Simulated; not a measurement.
A first try at a relaxation of cell and ions of AlP, space group F-43m, using the DFT code, driven from Python.

`alp.py`
```python
# -*- coding: utf-8 -*-
"""Cell relaxation of AlP."""

import dft
from ase import Atoms
from ase.data import atomic_numbers
from ase.io import write
import matplotlib.pyplot as plt
import numpy as np
import pandas as pd
import spglib

def edges_and_angles(cell):
    cell = np.asarray(cell)
    a, b, c = np.linalg.norm(cell, axis=1)
    cosines = cell[1] @ cell[2] / (b * c), cell[0] @ cell[2] / (a * c), cell[0] @ cell[1] / (a * b)
    return (a, b, c, *np.degrees(np.arccos(cosines)))

atoms = Atoms(
    ["Al", "P"],
    scaled_positions=[
        [0.0, 0.0, 0.0],
        [0.25, 0.25, 0.25],
    ],
    cell=[
        [0.0, 2.7255, 2.7255],
        [2.7255, 0.0, 2.7255],
        [2.7255, 2.7255, 0.0],
    ],
    pbc=True,
)
cell = dft.Crystal.from_ase(atoms)

# edges free, angles fixed
model = (
    cell.calculation()
    .functional(dft.Functional.R2SCAN, dispersion="d4")
    .basis(39 * dft.Ry)
    .kpoints(0, 4, 4)
    .occupations("fixed")
    .relax(max_steps=30, fix_cell=["angles"])
    .bader_charges()
)
steps = []


def follow(event):
    if event["event"] != "relax_step":
        return
    row = event["data"]
    steps.append(row)
    print(f"step {row['step']:3d}  E = {row['lagrangian_ev']:.5f} eV  largest force component = {row['allowed_force_max_ev_ang']:.4f} eV/A  P = {row['pressure_gpa']:.3f} GPa")


out = model.session().plan(threads=1).execute(on_event=follow)
report = out.report

first, last = steps[0], steps[-1]
symbols = [site.symbol for site in out.lattice.sites]
print(f"energy gained {first['lagrangian_ev'] - last['lagrangian_ev']:.4f} eV in {len(steps) - 1} steps")
for label, vectors in (("before", first["cell_ang"]), ("after", out.lattice.cell_ang)):
    print(label, "a b c (A) {:.4f} {:.4f} {:.4f}  angles {:.2f} {:.2f} {:.2f}".format(*edges_and_angles(vectors)), f" V = {abs(np.linalg.det(vectors)):.3f} A^3")
print("final stress xx yy zz (GPa, compression positive):", np.round(np.diag(report["stress_gpa"]), 3) + 0.0)

relaxed = Atoms(symbols, positions=[site.position_ang for site in out.lattice.sites], cell=out.lattice.cell_ang, pbc=True)
write("relaxed.cif", relaxed, format="cif")

fractions = [site.position_frac for site in out.lattice.sites]
numbers = [atomic_numbers[s] for s in symbols]
for tolerance in (1e-3, 1e-2, 1e-1):
    print(f"space group at {tolerance} A:", spglib.get_spacegroup((out.lattice.cell_ang, fractions, numbers), symprec=tolerance))

fig, (top, bottom) = plt.subplots(2, 1, sharex=True, figsize=(4.5, 4))
top.plot([s["lagrangian_ev"] - last["lagrangian_ev"] for s in steps], "o-")
top.set_ylabel("E - E(final) (eV)")
bottom.semilogy([max(s["allowed_force_max_ev_ang"], 1e-6) for s in steps], "s-")
bottom.set(xlabel="step", ylabel="largest force (eV/A)")
fig.tight_layout()
fig.savefig("relax.png", dpi=100)

energy = report["free_energy_ev"]
print("F of the AlP cell: {:.6f} eV = {:.6f} Ry = {:.6f} Ha".format(energy, energy / 13.605693, energy / 27.211386))
print("Fermi level {:.4f} eV, {} k-points, {} symmetry operations".format(report["fermi_energy_ev"], report["n_kpoints"], report["n_symmetry_ops"]))

basins = out.bader_charges()
frame = pd.DataFrame([(a.symbol, a.partial_charge_e, a.basin.volume_ang3) for a in basins.atoms], columns=["atom", "charge (e)", "volume (A^3)"])
print(frame.round(3).to_string())
print("sum of charges", round(frame["charge (e)"].sum(), 4), " sum of volumes", round(frame["volume (A^3)"].sum(), 3))
```

```console
$ python alp.py
Traceback (most recent call last):
  File "alp.py", line 55, in <module>
    out = model.session().plan(threads=1).execute(on_event=follow)
          ~~~~~~~~~~~~~^^
  ...
dft.RefusalError: invalid value for `kpoints.mp_grid.grid`: each dimension must be in 1..=255
$ echo $?
1
```
(Library frames cut from the traceback.)

What is wrong, and how is it mended?

The fault: a mesh division is zero. The change:

```diff
--- before
+++ after
@@ -38,3 +38,3 @@
     .basis(39 * dft.Ry)
-    .kpoints(0, 4, 4)
+    .kpoints(6)
     .occupations("fixed")
```

With that change:

Output of `python alp.py`:
```text
DeckWarning: crystal.symmetry: narrowed to the stabiliser of the fixed cell quantities (relax.cell.fix) — unitary ops 24 → 6. The narrowing is safe, since a smaller group never makes results wrong: [...]
step   1  E = -1301.29449 eV  largest force component = 0.0000 eV/A  P = 0.600 GPa
step   2  E = -1301.29493 eV  largest force component = 0.0000 eV/A  P = 0.130 GPa
step   3  E = -1301.29495 eV  largest force component = 0.0000 eV/A  P = 0.001 GPa
step   4  E = -1301.29498 eV  largest force component = 0.0000 eV/A  P = 0.001 GPa
energy gained 0.0005 eV in 3 steps
before a b c (A) 3.8544 3.8544 3.8544  angles 60.00 60.00 60.00  V = 40.492 A^3
after a b c (A) 3.8627 3.8627 3.8627  angles 60.00 60.00 60.00  V = 40.752 A^3
final stress xx yy zz (GPa, compression positive): [0.001 0.001 0.001]
space group at 0.001 A: F-43m (216)
space group at 0.01 A: F-43m (216)
space group at 0.1 A: F-43m (216)
F of the AlP cell: -1301.294977 eV = -95.643418 Ry = -47.821709 Ha
Fermi level 4.8747 eV, 32 k-points, 6 symmetry operations
  atom  charge (e)  volume (A^3)
0   Al       2.192         6.218
1    P      -2.192        34.533
sum of charges 0.0  sum of volumes 40.752
```
(Warnings from the package without file and line, shortened.)

It writes `relaxed.cif`:
```cif
data_image0
_chemical_formula_structural       AlP
_chemical_formula_sum              "Al1 P1"
_cell_length_a       3.862661387385064
_cell_length_b       3.862661387385064
_cell_length_c       3.862661387385064
_cell_angle_alpha    60.00000000000001
_cell_angle_beta     60.00000000000001
_cell_angle_gamma    60.00000000000001

_space_group_name_H-M_alt    "P 1"
_space_group_IT_number       1

loop_
  _space_group_symop_operation_xyz
  'x, y, z'

loop_
  _atom_site_type_symbol
  _atom_site_label
  _atom_site_symmetry_multiplicity
  _atom_site_fract_x
  _atom_site_fract_y
  _atom_site_fract_z
  _atom_site_occupancy
  Al  Al1       1.0  0.9999999999541471  0.9999999999541471  0.9999999999541471  1.0000
  P   P1        1.0  0.2500000000458528  0.2500000000458528  0.2500000000458528  1.0000
```

Reading the output:
- Total energies depend on the potentials; only differences at equal settings carry meaning. A total without «per atom» is that of the cell as typed.
- Forces vanish by symmetry, so the ions can't move, and the end may be a saddle.
- With fixed filling the reported Fermi level is the top filled level among the k-points of the SCF.
- An absolute Fermi energy rests on an arbitrary zero of the periodic potential and has no direct meaning.
- Energies along a relaxation are free energies. Rows at an unchanged volume are solved on a plane-wave basis chosen afresh for that cell, so the energy jumps there and such rows are no steps of the walk.
- Bader volumes count only the part of each basin above a small density, so their sum can fall short of the cell.
- Edges and angles are those of the cell as typed, here a primitive one, not of the conventional cell.
- Of the deposited cell: the entry's cell lengths or inner coordinates differ somewhat from later room-temperature determinations.
- The starting cell is as deposited in a crystallographic database; the results hold for this polymorph, which needn't be the stable one.
- Timing: 32 s on 1 thread of Arm Neoverse V1, with other jobs on the host, peak memory 0.59 GiB.
